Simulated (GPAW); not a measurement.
# TiAu (Pm-3m) in GPAW: further runs

Runs on TiAu. Level: PBEsol. Tasks: relaxation of cell and atoms.

Program: GPAW 26.7.0. These are calculated values, not measurements. Logs are shortened: lines on timing, memory, paths and dates and some standing lists are left out, and cuts for length are marked. The log counts tension as positive stress, the text compression.

### 1 Starting point

It takes space group Pm-3m (No. 221, cubic). The conventional cell has a = 3.254 Å, b = 3.254 Å, c = 3.254 Å, α = 90.00°, β = 90.00°, γ = 90.00°. Au (site symmetry m-3m) has 8 Ti at 2.82 Å as nearest neighbours. Ti (site symmetry m-3m) is surrounded by 8 Au at 2.82 Å.

Measurements of this composition are mostly on another form, of space group No. 51.

### 2 Relaxation of cell and atoms, PBEsol

File run.py:

```python
from ase import Atoms
from ase.filters import FrechetCellFilter
from ase.io import write
from ase.optimize import BFGS
from gpaw import GPAW, PW, setup_paths

setup_paths.insert(0, '.')

atoms = Atoms(['Au', 'Ti'],
              cell=[[3.254, 0.0, 0.0],
                    [0.0, 3.254, 0.0],
                    [0.0, 0.0, 3.254]],
              scaled_positions=[[0.0, 0.0, 0.0],
                                [0.5, 0.5, 0.5]],
              pbc=True)

calc = GPAW(mode=PW(600),
            xc='PBEsol',
            kpts={'size': (8, 8, 8), 'gamma': True},
            occupations={'name': 'fermi-dirac', 'width': 0.05},
            nbands=24,
            convergence={'density': 1e-05, 'forces': 0.0001},
            maxiter=150,
            txt='gpaw.txt')
atoms.calc = calc
opt = BFGS(FrechetCellFilter(atoms), trajectory='relax.traj', logfile='-')
done = opt.run(fmax=0.02, steps=60)
calc.write('gs.gpw')
write('result.traj', atoms)
print('Converged:', done)
print('Cell:', atoms.cell.cellpar().round(4))
print('Volume:', round(atoms.get_volume(), 4))
print(atoms.get_scaled_positions().round(5))
```

Potentials or basis: PAW data sets generated in the run's folder for this functional, pw.

The run is started by

```console
gpaw-setup -f PBEsol Au Ti
OMP_NUM_THREADS=1 python run.py
```

gpaw.txt:

```text
__  _  _
 | _ |_)|_||  |
 |__||  | ||/\| - 26.7.0

Input parameters:
  mode=PW(ecut=600.0),
  convergence={'density': 1e-05, 'forces': 0.0001},
  kpts=MonkhorstPack(size=(8, 8, 8), gamma=True),
  maxiter=150,
  nbands=24,
  occupations=Occupations(name='fermi-dirac', width=0.05),
  xc=XC(name='PBEsol')

Diagonalizing LCAO Hamiltonian
Converting LCAO to pw mode
   .-------.
  /|       |
 * |       |
 | |  Ti   |
 | .-------.
 |/       /
 Au------*

Atoms  # Å, Bohr magnetons
|   | symbol |        x |        y |        z |    initial magnetic moments |
|---|--------|----------|----------|----------|-----------------------------|
| 0 |     Au | 0.000000 | 0.000000 | 0.000000 | ( 0.0000,  0.0000,  0.0000) |
| 1 |     Ti | 1.627000 | 1.627000 | 1.627000 | ( 0.0000,  0.0000,  0.0000) |

Unit cell  # Å
| periodic |        x |        y |        z |  lengths |    angles |
|----------|----------|----------|----------|----------|-----------|
|      yes | 3.254000 | 0.000000 | 0.000000 | 3.254000 | 90.000000 |
|      yes | 0.000000 | 3.254000 | 0.000000 | 3.254000 | 90.000000 |
|      yes | 0.000000 | 0.000000 | 3.254000 | 3.254000 | 90.000000 |

Number of symmetries: 48
Symmetry operations  # r_c * U_cc + t_c -> r_c
|    | kind |            matrix            |
|----|------|------------------------------|
|  0 |  E   |  1, 0, 0,  0, 1, 0,  0, 0, 1 |
|  1 |  σ   |  1, 0, 0,  0, 1, 0,  0, 0,-1 |
|  2 |  σ   |  1, 0, 0,  0, 0, 1,  0, 1, 0 |
|  3 |  C4  |  1, 0, 0,  0, 0, 1,  0,-1, 0 |
|  4 |  C4  |  1, 0, 0,  0, 0,-1,  0, 1, 0 |
|  5 |  σ   |  1, 0, 0,  0, 0,-1,  0,-1, 0 |
|  6 |  σ   |  1, 0, 0,  0,-1, 0,  0, 0, 1 |
|  7 |  C2  |  1, 0, 0,  0,-1, 0,  0, 0,-1 |
|  8 |  σ   |  0, 1, 0,  1, 0, 0,  0, 0, 1 |
|  9 |  C2  |  0, 1, 0,  1, 0, 0,  0, 0,-1 |
| 10 |  C3  |  0, 1, 0,  0, 0, 1,  1, 0, 0 |
| 11 |  S6  |  0, 1, 0,  0, 0, 1, -1, 0, 0 |
| 12 |  S6  |  0, 1, 0,  0, 0,-1,  1, 0, 0 |
| 13 |  C3  |  0, 1, 0,  0, 0,-1, -1, 0, 0 |
| 14 |  C4  |  0, 1, 0, -1, 0, 0,  0, 0, 1 |
| 15 |  S4  |  0, 1, 0, -1, 0, 0,  0, 0,-1 |
[... 167 lines left out ...]
SCF iterations
|iter     | |      energy | eigst |  dens |force |
|---------|-|-------------|-------|-------|------|
|iter:   1| |  -13.379859 | -0.08 |       |      |
|iter:   2| |  -12.815233 | -2.40 | -0.98 |      |
|iter:   3| |  -11.834862 | -1.71 | -1.07 |      |
|iter:   4| |  -11.697452 | -2.48 | -1.50 |      |
|iter:   5| |  -11.686440 | -3.64 | -2.03 |      |
|iter:   6| |  -11.683991 | -3.93 | -2.37 |      |
|iter:   7| |  -11.683954c| -4.96 | -3.02 |      |
|iter:   8| |  -11.683960c| -6.24 | -3.71 |      |
|iter:   9| |  -11.683961c| -7.08 | -4.26 |      |
|iter:  10| |  -11.683961c| -8.39c| -4.76 |      |
|iter:  11| |  -11.683961c| -8.79c| -5.19c|      |
|iter:  12| |  -11.683961c| -9.43c| -6.16c|-23.84c|

Converged in 12 steps
Energy contributions relative to reference atoms: (reference = -539653.403370)

Energy contributions:
  Kinetic:         -14.177967
  Coulomb:          10.549976
  Zero:              0.230016
  External:          0.000000
  Xc:               -8.269244
  Entropy:          -0.033484
  Spinorbit:         0.000000
  ----------------------------
  Free energy:     -11.700703
  Extrapolated:    -11.683961

dipole moment: (-11.430622, -11.430622, -11.430622)  # |e|*Ang

Fermi level: 9.532
Eigenvalues  # (at kpt = [0.000, 0.000, 0.000])
| band index |      eig [eV] | occ [0-2] |
|------------|---------------|-----------|
|          0 |       -47.738 |     2.000 |
|        ... |               |           |
|          2 |       -24.029 |     2.000 |
|          3 |       -24.029 |     2.000 |
|          4 |         0.829 |     2.000 |
|          5 |         3.269 |     2.000 |
|          6 |         3.269 |     2.000 |
|          7 |         5.146 |     2.000 |
[... 13 lines left out ...]
No gap
No difference between direct/indirect transitions

Stress tensor  # eV/Ang^3
|        x |        y |        z |
|----------|----------|----------|
| 0.027952 | 0.000000 | 0.000000 |
| 0.000000 | 0.027952 | 0.000000 |
| 0.000000 | 0.000000 | 0.027952 |

Forces  # eV/Ang
|        x |       y |        z |
|----------|---------|----------|
| -0.00000 | 0.00000 | -0.00000 |  # Au   0
|  0.00000 | 0.00000 |  0.00000 |  # Ti   1

Interpolating wave functions to new cell
   .-------.
  /|       |
 * |       |
 | |  Ti   |
 | .-------.
 |/       /
 Au------*

Atoms  # Å, Bohr magnetons
|   | symbol |         x |        y |         z |    initial magnetic moments |
|---|--------|-----------|----------|-----------|-----------------------------|
| 0 |     Au | -0.000000 | 0.000000 | -0.000000 | ( 0.0000,  0.0000,  0.0000) |
| 1 |     Ti |  1.621413 | 1.621413 |  1.621413 | ( 0.0000,  0.0000,  0.0000) |

Unit cell  # Å
| periodic |        x |        y |        z |  lengths |    angles |
|----------|----------|----------|----------|----------|-----------|
|      yes | 3.242827 | 0.000000 | 0.000000 | 3.242827 | 90.000000 |
|      yes | 0.000000 | 3.242827 | 0.000000 | 3.242827 | 90.000000 |
|      yes | 0.000000 | 0.000000 | 3.242827 | 3.242827 | 90.000000 |

Number of symmetries: 48
Symmetry operations  # r_c * U_cc + t_c -> r_c
|    | kind |            matrix            |
|----|------|------------------------------|
|  0 |  E   |  1, 0, 0,  0, 1, 0,  0, 0, 1 |
|  1 |  σ   |  1, 0, 0,  0, 1, 0,  0, 0,-1 |
|  2 |  σ   |  1, 0, 0,  0, 0, 1,  0, 1, 0 |
|  3 |  C4  |  1, 0, 0,  0, 0, 1,  0,-1, 0 |
|  4 |  C4  |  1, 0, 0,  0, 0,-1,  0, 1, 0 |
|  5 |  σ   |  1, 0, 0,  0, 0,-1,  0,-1, 0 |
|  6 |  σ   |  1, 0, 0,  0,-1, 0,  0, 0, 1 |
|  7 |  C2  |  1, 0, 0,  0,-1, 0,  0, 0,-1 |
|  8 |  σ   |  0, 1, 0,  1, 0, 0,  0, 0, 1 |
|  9 |  C2  |  0, 1, 0,  1, 0, 0,  0, 0,-1 |
| 10 |  C3  |  0, 1, 0,  0, 0, 1,  1, 0, 0 |
| 11 |  S6  |  0, 1, 0,  0, 0, 1, -1, 0, 0 |
| 12 |  S6  |  0, 1, 0,  0, 0,-1,  1, 0, 0 |
| 13 |  C3  |  0, 1, 0,  0, 0,-1, -1, 0, 0 |
| 14 |  C4  |  0, 1, 0, -1, 0, 0,  0, 0, 1 |
| 15 |  S4  |  0, 1, 0, -1, 0, 0,  0, 0,-1 |
[... 167 lines left out ...]
SCF iterations
|iter     | |      energy | eigst |  dens |force |
|---------|-|-------------|-------|-------|------|
|iter:   1| |  -11.701077 | -2.14 |       |      |
|iter:   2| |  -11.698592 | -4.58 | -2.06 |      |
|iter:   3| |  -11.691115c| -3.55 | -2.11 |      |
|iter:   4| |  -11.691484c| -4.71 | -2.97 |      |
|iter:   5| |  -11.691176c| -5.35 | -2.96 |      |
|iter:   6| |  -11.691290c| -5.06 | -3.31 |      |
|iter:   7| |  -11.691292c| -6.78 | -4.25 |      |
|iter:   8| |  -11.691292c| -8.04c| -4.58 |      |
|iter:   9| |  -11.691292c| -9.07c| -5.71c|      |
|iter:  10| |  -11.691292c|-10.04c| -6.33c|-24.54c|

Converged in 10 steps
Energy contributions relative to reference atoms: (reference = -539653.403370)

Energy contributions:
  Kinetic:         -12.880917
  Coulomb:           9.483765
  Zero:              0.231179
  External:          0.000000
  Xc:               -8.508756
  Entropy:          -0.033125
  Spinorbit:         0.000000
  ----------------------------
  Free energy:     -11.707854
  Extrapolated:    -11.691292

dipole moment: (-11.395443, -11.395443, -11.395443)  # |e|*Ang

Fermi level: 9.679
Eigenvalues  # (at kpt = [0.000, 0.000, 0.000])
| band index |      eig [eV] | occ [0-2] |
|------------|---------------|-----------|
|          0 |       -47.574 |     2.000 |
|        ... |               |           |
|          2 |       -23.865 |     2.000 |
|          3 |       -23.865 |     2.000 |
|          4 |         0.905 |     2.000 |
|          5 |         3.343 |     2.000 |
|          6 |         3.343 |     2.000 |
|          7 |         5.256 |     2.000 |
[... 13 lines left out ...]
No gap
No difference between direct/indirect transitions

Stress tensor  # eV/Ang^3
|        x |        y |        z |
|----------|----------|----------|
| 0.018742 | 0.000000 | 0.000000 |
| 0.000000 | 0.018742 | 0.000000 |
| 0.000000 | 0.000000 | 0.018742 |

Forces  # eV/Ang
|       x |       y |       z |
|---------|---------|---------|
| 0.00000 | 0.00000 | 0.00000 |  # Au   0
| 0.00000 | 0.00000 | 0.00000 |  # Ti   1

Interpolating wave functions to new cell

            Ti

       Au

Atoms  # Å, Bohr magnetons
|   | symbol |         x |        y |        z |    initial magnetic moments |
|---|--------|-----------|----------|----------|-----------------------------|
| 0 |     Au | -0.000000 | 0.000000 | 0.000000 | ( 0.0000,  0.0000,  0.0000) |
| 1 |     Ti |  1.610448 | 1.610448 | 1.610448 | ( 0.0000,  0.0000,  0.0000) |

Unit cell  # Å
| periodic |        x |        y |        z |  lengths |    angles |
|----------|----------|----------|----------|----------|-----------|
|      yes | 3.220896 | 0.000000 | 0.000000 | 3.220896 | 90.000000 |
|      yes | 0.000000 | 3.220896 | 0.000000 | 3.220896 | 90.000000 |
|      yes | 0.000000 | 0.000000 | 3.220896 | 3.220896 | 90.000000 |

Number of symmetries: 48
Symmetry operations  # r_c * U_cc + t_c -> r_c
|    | kind |            matrix            |
|----|------|------------------------------|
|  0 |  E   |  1, 0, 0,  0, 1, 0,  0, 0, 1 |
|  1 |  σ   |  1, 0, 0,  0, 1, 0,  0, 0,-1 |
|  2 |  σ   |  1, 0, 0,  0, 0, 1,  0, 1, 0 |
|  3 |  C4  |  1, 0, 0,  0, 0, 1,  0,-1, 0 |
|  4 |  C4  |  1, 0, 0,  0, 0,-1,  0, 1, 0 |
|  5 |  σ   |  1, 0, 0,  0, 0,-1,  0,-1, 0 |
|  6 |  σ   |  1, 0, 0,  0,-1, 0,  0, 0, 1 |
|  7 |  C2  |  1, 0, 0,  0,-1, 0,  0, 0,-1 |
|  8 |  σ   |  0, 1, 0,  1, 0, 0,  0, 0, 1 |
|  9 |  C2  |  0, 1, 0,  1, 0, 0,  0, 0,-1 |
| 10 |  C3  |  0, 1, 0,  0, 0, 1,  1, 0, 0 |
| 11 |  S6  |  0, 1, 0,  0, 0, 1, -1, 0, 0 |
| 12 |  S6  |  0, 1, 0,  0, 0,-1,  1, 0, 0 |
| 13 |  C3  |  0, 1, 0,  0, 0,-1, -1, 0, 0 |
| 14 |  C4  |  0, 1, 0, -1, 0, 0,  0, 0, 1 |
| 15 |  S4  |  0, 1, 0, -1, 0, 0,  0, 0,-1 |
[... 167 lines left out ...]
SCF iterations
|iter     | |      energy | eigst |  dens |force |
|---------|-|-------------|-------|-------|------|
|iter:   1| |  -11.733095 | -1.57 |       |      |
|iter:   2| |  -11.723599 | -4.01 | -1.77 |      |
|iter:   3| |  -11.695269 | -2.98 | -1.82 |      |
|iter:   4| |  -11.696407 | -4.11 | -2.66 |      |
|iter:   5| |  -11.695364c| -4.79 | -2.68 |      |
|iter:   6| |  -11.695813c| -4.46 | -3.02 |      |
|iter:   7| |  -11.695821c| -6.19 | -3.96 |      |
|iter:   8| |  -11.695819c| -7.43c| -4.29 |      |
|iter:   9| |  -11.695819c| -8.46c| -5.43c|      |
|iter:  10| |  -11.695819c| -9.44c| -6.04c|-24.39c|

Converged in 10 steps
Energy contributions relative to reference atoms: (reference = -539653.403370)

Energy contributions:
  Kinetic:         -10.190212
  Coulomb:           7.273457
  Zero:              0.233284
  External:          0.000000
  Xc:               -8.996157
  Entropy:          -0.032383
  Spinorbit:         0.000000
  ----------------------------
  Free energy:     -11.712011
  Extrapolated:    -11.695819

dipole moment: (-11.326278, -11.326278, -11.326278)  # |e|*Ang

Fermi level: 9.973
Eigenvalues  # (at kpt = [0.000, 0.000, 0.000])
| band index |      eig [eV] | occ [0-2] |
|------------|---------------|-----------|
|          0 |       -47.245 |     2.000 |
|        ... |               |           |
|          2 |       -23.537 |     2.000 |
|          3 |       -23.537 |     2.000 |
|          4 |         1.057 |     2.000 |
|          5 |         3.489 |     2.000 |
|          6 |         3.489 |     2.000 |
|          7 |         5.477 |     2.000 |
[... 8 lines left out ...]
|         16 |        16.837 |     0.000 |
|         17 |        16.837 |     0.000 |
|        ... |               |           |
|         23 |        27.245 |     0.000 |

No gap
No difference between direct/indirect transitions

Stress tensor  # eV/Ang^3
|         x |         y |         z |
|-----------|-----------|-----------|
| -0.000845 |  0.000000 |  0.000000 |
|  0.000000 | -0.000845 |  0.000000 |
|  0.000000 |  0.000000 | -0.000845 |

Forces  # eV/Ang
|        x |        y |        z |
|----------|----------|----------|
| -0.00000 |  0.00000 |  0.00000 |  # Au   0
|  0.00000 | -0.00000 | -0.00000 |  # Ti   1

# Writing to gs.gpw (mode='')
```

Run time: 43 s. Hardware: 1 thread of Arm Neoverse V2, shared host; peak memory 0.19 GiB.

Results:

```
Free energy                            : -11.7120 eV
Relaxed volume                         : 16.71 Å³/atom
Relaxed cell                           : a = 3.221 Å, b = 3.221 Å, c = 3.221 Å, α = 90.00°, β = 90.00°, γ = 90.00°
Space group after relaxing (to 0.05 Å) : Pm-3m (No. 221)
Energy gained by relaxing              : 5.9 meV/atom
Ionic steps                            : 3
Pressure after relaxing                : 0.1 GPa
Band gap on the k mesh                 : none (metal or under the smearing width)
```

The path:
```csv
step,energy change (eV),largest force (eV/Å),pressure (GPa),volume (Å³)
1,0.0000,0.0000,-4.48,34.46
2,-0.0073,0.0000,-3.00,34.10
3,-0.0119,0.0000,0.14,33.41
```

Final structure:
```
CELL_PARAMETERS angstrom
3.22090 0.00000 0.00000
0.00000 3.22090 0.00000
0.00000 0.00000 3.22090
ATOMIC_POSITIONS crystal
Au 0.00000 0.00000 0.00000
Ti 0.50000 0.50000 0.50000
```

Levels at points of the mesh, in eV from the Fermi level:
| k point | band 9 | band 10 | band 11 | band 12 | band 13 | band 14 | band 15 | band 16 |
| --- | --- | --- | --- | --- | --- | --- | --- | --- |
| (0.00, 0.00, 0.00) | -4.50 | -4.50 | 0.25 | 0.25 | 2.01 | 2.01 | 2.01 | 6.86 |
| (0.50, 0.00, 0.00) | -4.19 | -4.04 | -2.45 | -0.85 | 0.23 | 0.23 | 1.48 | 2.67 |
| (0.50, 0.50, 0.00) | -3.44 | -2.12 | -0.40 | -0.40 | 0.71 | 2.00 | 2.00 | 2.21 |
| (0.50, 0.50, 0.50) | -3.39 | -2.04 | -2.04 | -2.04 | 2.26 | 2.26 | 2.48 | 7.73 |

Caveat: with these Cu and Au data sets, volumes or pressures lay over 1.5 % or 2 GPa off other programs in two to four cells of ten; the real-space grid changes only in steps as the cell moves. The run has no spin-orbit coupling, so splittings on Au are missing.

(Continued in part 2 of 2.)
